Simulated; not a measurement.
**Na₂S: Coordination and ²³Na quadrupole coupling**

Cell: a computed structure from the Materials Project (it need not be an observed phase), taken as it stands.

```cif
data_Na2S
_symmetry_space_group_name_H-M 'Pnma'
_symmetry_Int_Tables_number 62
_cell_length_a 7.0640
_cell_length_b 4.2927
_cell_length_c 8.3111
_cell_angle_alpha 90.000
_cell_angle_beta 90.000
_cell_angle_gamma 90.000
loop_
_atom_site_label
_atom_site_type_symbol
_atom_site_symmetry_multiplicity
_atom_site_Wyckoff_symbol
_atom_site_fract_x
_atom_site_fract_y
_atom_site_fract_z
Na1 Na 4 c 0.6450 0.2500 0.0729
Na2 Na 4 c 0.9790 0.7500 0.1680
S S 4 c 0.2531 0.2500 0.1123
```

One atom of each set is listed.

Method: Kohn–Sham DFT, r2SCAN, plane waves and PAW, scalar-relativistic, 500 eV cutoff, Γ-centred 4×7×4 k-points, Fermi–Dirac smearing 0.02 eV.

Q(²³Na) = 104.0 mb.

Task: Rank these Na sites by |C_Q|, smallest first.
A. Na2: 5 S at 2.85–3.24 Å; also 8 Na at 3.26–3.53 Å
B. Na1: 4 S at 2.72–2.79 Å

Result: A (1.07 MHz, η = 0.02), B (1.55 MHz, η = 0.42).

Like point charges on the first shell alone (each adding as 1/d³) would give the same order.

Run time: the run behind this (12 atoms in its input) needed 65 s of wall time on one thread of Arm Neoverse V2. Command: `dft run input.yaml --threads 1 --pin off --max-ram 2560MiB --backend cpu --events-out ev --progress --plain --runs-dir out`. The host was shared, so the time is rough. The program was a development build.
